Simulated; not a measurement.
# NbRh (P4/mmm): notebook, part 2 of 2

Earlier steps stand in the parts before.

## Step 4: Band structure, r2SCAN, spin-orbit coupling, no magnetisation

File input.yaml:

```yaml
crystal:
  lattice:
    - [2.842, 0.0, 0.0]
    - [0.0, 2.842, 0.0]
    - [0.0, 0.0, 3.809]
  atoms:
    - { symbol: Rh, position: [0.5, 0.5, 0.5] }
    - { symbol: Nb, position: [0.0, 0.0, 0.0] }
hamiltonian:
  xc: r2scan
  pseudopotentials: { kind: paw_fr }
magnetization:
  noncollinear: true
  spin_orbit: true
kpoints:
  mp_grid: { grid: [7, 7, 5] }
  band_path:
    path:
      - [[0.0, 0.0, 0.0], [0.0, 0.5, 0.0], [0.5, 0.5, 0.0], [0.0, 0.0, 0.0], [0.0, 0.0, 0.5], [0.0, 0.5, 0.5], [0.5, 0.5, 0.5], [0.0, 0.0, 0.5]]
      - [[0.0, 0.5, 0.0], [0.0, 0.5, 0.5]]
      - [[0.5, 0.5, 0.0], [0.5, 0.5, 0.5]]
    npoints: 14
scf:
  occupations: { method: fermi_dirac, width: 0.05 }
  n_extra_bands: 6
output:
  forces: true
  stress: true
  eigenvalues: true
  fatbands: true
```

Potentials or basis: built-in PAW.

Run with:

```
$ dft run input.yaml --threads 2 --pin off --max-ram 5632MiB --backend cpu --events-out ev --progress --plain --runs-dir out
```

Log:

```text
Warning: RAYON_NUM_THREADS=2 ignored (pool sized by the plan → 2); use --threads N
scf.n_extra_bands = 6 over 30 filled bands (N_el = 30.0): the run solves 36 bands
Engine: dft, aarch64-unknown-linux-gnu
Pseudopotentials: kind: paw_fr
Pseudopotential: Rh, paw_fr, valence charge 17, recommended cutoff 500 eV (meta_gga), Rh.paw#standard-fr
Pseudopotential: Nb, paw_fr, valence charge 13, recommended cutoff 500 eV (meta_gga), Nb.paw#standard-fr
Functional definition: r2SCAN
  parameter k0 = 0.174
  parameter k1 = 0.065
  parameter a1 = 4.9479
  exchange = r2scan_x(k0 = k0, k1 = k1, a1 = a1)
  correlation = r2scan_c
non-collinear run that drives no moment, with spin-orbit: no starting moment large enough to seed its density (crystal.atoms[].spin), no starting occupations that ask for one, no magnetisation constraint and no magnetic field, so the semilocal B_xc is pinned to zero
Crystal: 2 atoms, lattice volume = 30.765 Å³
Basis set: ecut = 500 eV, 773 PW (Γ), exchange–correlation on 96×96×120 points (64 copies of the dense FFT grid, shifted against one another)
Bands: 36, of which v1, the nominal top of the filled ones, is band 30 counted from 1 (29 counted from 0)
Symmetry: 16 space group operations + 16 with time reversal
Magnetic group: BNS 123.340 (UNI 1000), of the structure as read, at distance tolerance 3.1e-5 Å
k-points: 30 of 245
Projection manifold: j_resolved (fully-relativistic pseudo-atomic orbitals)
Non-local potential: Rh, projectors of the file, l = 0: 3, l = 1: 4, l = 2: 4, l = 3: 2
Non-local potential: Nb, projectors of the file, l = 0: 3, l = 1: 4, l = 2: 4, l = 3: 2
PAW form: soft (Blöchl's): semilocal exchange-correlation on the pseudo side does not see the compensation charge
PAW frozen core: Rh, regenerated for the run's functional (the file was generated under x = pbe(κ = 0.804, μ = 0.2195149727645171), c = pbe(β = 0.06672455060314922))
PAW frozen core: Nb, regenerated for the run's functional (the file was generated under x = pbe(κ = 0.804, μ = 0.2195149727645171), c = pbe(β = 0.06672455060314922))
PAW one-centre angular grid: Rh, 590 points (default); XC on 224 Gauss nodes
PAW one-centre angular grid: Nb, 590 points (default); XC on 160 Gauss nodes
Initial density: superposition of atomic densities (chi_scale 0.1, normalization cell, long waves kept (reshape's long-wave potential 0.00 eV rms))
Initial wavefunctions: pseudopotential atomic-orbital guess
Functional: x = r2scan, c = r2scan; τ floored in thin density (d = 2e-4 eV/Å³)
SCF iter   1: F=—  HF=-10969.619743 eV  |F-HF|=—  |Δ(HF+E_count)|=         —  Δρ=1.96e-1  dr2=1.74e1  dr2_τ=1.56e-1  dr2_m=0.00e0 (ungated)  ethr=3.10e-3  |M|=0.00e0 ∫|m|=0.00e0 μB  |m|>n=0.0e0 m-floor=0.0e0 τ_xc=0.0e0  β_m=0.30  ⟨swp⟩=6.3  Hψ=2414  notcnv=0
preconditioner: auto → none  [insulator: Δε(μ)=0.120 eV  Ē_g=4.771 eV  σ=0.050 eV  W_gap=0.54  n_scr=6 (ndim 8)  ℏωp=25.0 eV  f_vac=0.000  D(μ)=1.53/eV (n_scr^D=14)  ε∞_Penn≈28.6]
SCF iter   2: F=—  HF=-10970.531276 eV  |F-HF|=—  |Δ(HF+E_count)|=   9.12e-1  Δρ=1.81e-1  dr2=1.97e1  dr2_τ=5.56e-1  dr2_m=0.00e0 (ungated)  ethr=3.10e-3  |M|=0.00e0 ∫|m|=0.00e0 μB  |m|>n=0.0e0 m-floor=0.0e0 τ_xc=0.0e0  β_m=0.23  ⟨swp⟩=3.7  Hψ=1489  notcnv=0  defer=18
SCF iter   3: F=—  HF=-10967.592746 eV  |F-HF|=—  |Δ(HF+E_count)|=    2.94e0  Δρ=4.69e-2  dr2=7.28e-1  dr2_τ=4.66e-3  dr2_m=0.00e0 (ungated)  ethr=3.10e-3  |M|=0.00e0 ∫|m|=0.00e0 μB  |m|>n=0.0e0 m-floor=0.0e0 τ_xc=0.0e0  β_m=0.61  ⟨swp⟩=3.1  Hψ=1197  notcnv=0  defer=14
SCF iter   4: F=—  HF=-10968.257248 eV  |F-HF|=—  |Δ(HF+E_count)|=   6.65e-1  Δρ=1.00e-1  dr2=6.21e0  dr2_τ=7.37e-2  dr2_m=0.00e0 (ungated)  ethr=2.43e-3  |M|=0.00e0 ∫|m|=0.00e0 μB  |m|>n=0.0e0 m-floor=0.0e0 τ_xc=0.0e0  β_m=0.49  ⟨swp⟩=3.1  Hψ=1220  notcnv=0  defer=10  recentre
SCF iter   5: F=—  HF=-10967.534682 eV  |F-HF|=—  |Δ(HF+E_count)|=   7.23e-1  Δρ=1.75e-2  dr2=9.83e-2  dr2_τ=7.07e-4  dr2_m=0.00e0 (ungated)  ethr=2.43e-3  |M|=0.00e0 ∫|m|=0.00e0 μB  |m|>n=0.0e0 m-floor=0.0e0 τ_xc=0.0e0  β_m=0.50  ⟨swp⟩=3.0  Hψ=1109  notcnv=0  defer=10
SCF iter   6: F=—  HF=-10967.522456 eV  |F-HF|=—  |Δ(HF+E_count)|=   1.22e-2  Δρ=3.18e-3  dr2=1.82e-3  dr2_τ=6.26e-5  dr2_m=0.00e0 (ungated)  ethr=3.28e-4  |M|=0.00e0 ∫|m|=0.00e0 μB  |m|>n=0.0e0 m-floor=0.0e0 τ_xc=0.0e0  β_m=0.63  ⟨swp⟩=2.2  Hψ=978  notcnv=0  defer=12
SCF iter   7: F=—  HF=-10967.522900 eV  |F-HF|=—  |Δ(HF+E_count)|=   4.44e-4  Δρ=1.36e-3  dr2=7.40e-4  dr2_τ=1.01e-5  dr2_m=0.00e0 (ungated)  ethr=6.07e-6  |M|=0.00e0 ∫|m|=0.00e0 μB  |m|>n=0.0e0 m-floor=0.0e0 τ_xc=0.0e0  β_m=0.66  ⟨swp⟩=2.0  Hψ=830  notcnv=0  defer=12
SCF iter   8: F=—  HF=-10967.522863 eV  |F-HF|=—  |Δ(HF+E_count)|=   3.68e-5  Δρ=6.60e-4  dr2=2.24e-4  dr2_τ=2.09e-6  dr2_m=0.00e0 (ungated)  ethr=2.47e-6  |M|=0.00e0 ∫|m|=0.00e0 μB  |m|>n=0.0e0 m-floor=0.0e0 τ_xc=0.0e0  β_m=0.74  ⟨swp⟩=1.0  Hψ=534  notcnv=0  defer=12
SCF iter   9: F=—  HF=-10967.522835 eV  |F-HF|=—  |Δ(HF+E_count)|=   2.74e-5  Δρ=1.49e-4  dr2=1.04e-5  dr2_τ=8.67e-8  dr2_m=0.00e0 (ungated)  ethr=7.46e-7  |M|=0.00e0 ∫|m|=0.00e0 μB  |m|>n=0.0e0 m-floor=0.0e0 τ_xc=0.0e0  β_m=0.87  ⟨swp⟩=1.4  Hψ=548  notcnv=0  defer=12
SCF iter  10: F=—  HF=-10967.522834 eV  |F-HF|=—  |Δ(HF+E_count)|=   1.03e-6  Δρ=1.47e-5  dr2=1.01e-7  dr2_τ=2.06e-9  dr2_m=0.00e0 (ungated)  ethr=3.33e-10  |M|=0.00e0 ∫|m|=0.00e0 μB  |m|>n=0.0e0 m-floor=0.0e0 τ_xc=0.0e0  β_m=0.93  ⟨swp⟩=4.5  Hψ=2421  notcnv=0
SCF iter  11: F=-10967.522834 eV  HF=-10967.522834 eV  |F-HF|=2.76e-10  |Δ(HF+E_count)|=   1.34e-8  Δρ=8.19e-7  dr2=3.26e-10  dr2_τ=5.77e-12  dr2_m=0.00e0 (ungated)  ethr=3.33e-10  |M|=0.00e0 ∫|m|=0.00e0 μB  |m|>n=0.0e0 m-floor=0.0e0 τ_xc=0.0e0  ⟨swp⟩=3.1  Hψ=1507  notcnv=0
SCF 1 converged in 11 iterations: F = -10967.522834 eV  dr2 = 3.26e-10
NSCF: frozen V_eff on 129 k-points
SCF converged after 11 iterations
Magnetization: |M| = 0.0000 μB,  M = (+0.0000, +0.0000, +0.0000) μB
Absolute magnetization: 0.0000 μB (∫|m|)
  site 0: m = (+0.0000, +0.0000, +0.0000) μB, |m| = 0.0000 μB  (R = 1.14 Å)
  site 1: m = (+0.0000, +0.0000, +0.0000) μB, |m| = 0.0000 μB  (R = 1.14 Å)
Free energy (F): -10967.522834 eV
Harris-Foulkes:  -10967.522834 eV  (|F-HF|=2.76e-10)
Internal energy: -10967.506877 eV  (E = F + TS)
E sigma→0 (E₀):  -10967.514856 eV
Entropy (-TS):   -0.015958 eV (-7.979 meV/atom)
Fermi energy:    20.681189 eV
--- Per-component energies (eV) ---
  E_band       = -177.657656
  E_kinetic    = 969.011438
  E_local      = -2364.668269  (includes V_loc(G=0)·N_el)
  E_nonlocal   = 472.163221
  E_hartree    = 822.328550
  E_xc         = -387.786379
  E_vxc        = -553.124964  (∫ρ·V_xc dr)
  E_paw        = -6681.187640  (= ΣΔE_a)
  E_vpaw       = -382.170692  (= ΣTr[D̂ρ^β])
  E_aug_tail   = 0.000626  (compensation charges beyond the density's cutoff)
  E_vtau       = 36.474221  (kinetic-family band-sum trace: ∫τ·v_τ [+ j·A + Jᵃ·Aᵃ] dr)
  E_ewald      = -3796.805736
  E_core_change = -0.562689  (= ΣΔE_core)
  E_smearing   = -0.015958  (= −TS)
  E_closure    = 0.000000  (closes the sum)
  Σ components = -10967.522834   (vs F -10967.522834, Δ=0.00e0)
--- Forces (eV/Å), atoms counted from 1 ---
  atom   1  Rh     0.00000000     0.00000000     0.00000000
  atom   2  Nb     0.00000000    -0.00000000     0.00000000
  max |Σ_I F_I| component: 1.42e-29 eV/Å
--- Stress (GPa, compression-positive) ---
        5.188313       0.000000       0.000000
        0.000000       5.188313       0.000000
        0.000000       0.000000       2.554017
  P = ⅓ Tr σ = 4.3102 GPa (43.102 kbar)
--- Band table (eV; the first three rows and the last of 30) ---
  k-point 0: bands = ["-60.1514", "-60.1514", "-36.1037", "-36.1037", "-29.8463", "-29.8463", "-26.0826", "-26.0826", "-25.8851", "-25.8851", "-12.5763", "-12.5763", "-10.5801", "-10.5801", "-10.2290", "-10.2290", "13.1776", "13.1776", "14.8149", "14.8149", "15.3477", "15.3477", "18.1122", "18.1122", "18.2497", "18.2497", "19.5727", "19.5727", "19.8858", "19.8858", "21.8973", "21.8973", "24.8685", "24.8685", "24.9822", "24.9822"]
  k-point 1: bands = ["-60.1512", "-60.1512", "-36.1057", "-36.1057", "-29.8442", "-29.8442", "-26.0794", "-26.0794", "-25.8845", "-25.8845", "-12.5921", "-12.5921", "-10.6047", "-10.6047", "-10.2322", "-10.2322", "13.7771", "13.7771", "15.1621", "15.1621", "15.5969", "15.5969", "18.3125", "18.3125", "18.4572", "18.4572", "19.1216", "19.1216", "19.9110", "19.9110", "21.2063", "21.2063", "23.8880", "23.8880", "24.1203", "24.1203"]
  k-point 2: bands = ["-60.1510", "-60.1510", "-36.1088", "-36.1088", "-29.8409", "-29.8409", "-26.0742", "-26.0742", "-25.8835", "-25.8835", "-12.6181", "-12.6181", "-10.6433", "-10.6433", "-10.2373", "-10.2373", "15.1781", "15.1781", "15.8548", "15.8548", "16.1934", "16.1934", "18.1672", "18.1672", "18.6963", "18.6963", "18.9093", "18.9093", "19.4983", "19.4983", "20.0002", "20.0002", "22.3514", "22.3514", "22.8449", "22.8449"]
  k-point 29: bands = ["-60.1117", "-60.1117", "-35.8680", "-35.8680", "-29.9436", "-29.9436", "-26.1273", "-26.1273", "-26.1091", "-26.1091", "-13.0404", "-13.0404", "-11.1477", "-11.1477", "-10.7976", "-10.7976", "16.1927", "16.1927", "16.5512", "16.5512", "16.8504", "16.8504", "17.0790", "17.0790", "18.7603", "18.7603", "18.9279", "18.9279", "19.7252", "19.7252", "21.3431", "21.3431", "23.6837", "23.6837", "25.8593", "25.8593"]
```

Wall time 32 s (2 threads of Arm Neoverse V1, shared host); peak memory 0.53 GiB.

Results:

* Free energy: -10967.5228 eV
* Pressure: 4.3 GPa
* Band gap on the k mesh: none (metal or under the smearing width)

Levels at the corners of the path, in eV from the Fermi level:
```
point  band 28  band 29  band 30  band 31  band 32  band 33
    Γ    -1.11    -0.80    -0.80     1.22     1.22     4.19
    X    -1.73    -1.54    -1.54    -1.50    -1.50     1.35
    M     1.39     3.36     3.36     3.44     3.44     3.73
    Γ    -1.11    -0.80    -0.80     1.22     1.22     4.19
    Z    -1.68    -1.56    -1.56    -0.66    -0.66     1.42
    R    -0.49     1.01     1.01     1.04     1.04     1.47
    A    -2.04    -1.48    -1.48     0.56     0.56     2.95
    Z    -1.68    -1.56    -1.56    -0.66    -0.66     1.42
    X    -1.73    -1.54    -1.54    -1.50    -1.50     1.35
    R    -0.49     1.01     1.01     1.04     1.04     1.47
    M     1.39     3.36     3.36     3.44     3.44     3.73
    A    -2.04    -1.48    -1.48     0.56     0.56     2.95
```

Caveat: the PAW data sets come from PBE, with cores solved anew for the run's functional, which leaves a small shift of forces and pressure.

## Step 5: Overview

```csv
level,spin,k mesh,cutoff (eV),gap on the mesh (eV),pressure (GPa)
BLYP,off,9 × 9 × 7,420,none,17.2
r2SCAN,off,9 × 9 × 7,500,none,3.6
r2SCAN,"SOC, no magnetisation",7 × 7 × 5,500,none,4.3
```

Alike in all rows: task band structure; potentials or basis built-in PAW; cell as given; smearing fermi-dirac 0.05 eV.

The pressure there spans 3.6 GPa (r2SCAN) to 17.2 GPa (BLYP); a positive pressure means that this level wants a larger cell, a negative one a smaller.

Caveats: the PAW data sets come from PBE, with cores solved anew for the run's functional, which leaves a small shift of forces and pressure; so large a pressure means that the cell lies far from this level's equilibrium, or that cutoff or potentials fall short (some runs).

Absolute energies hang on the potentials; compare differences alone.
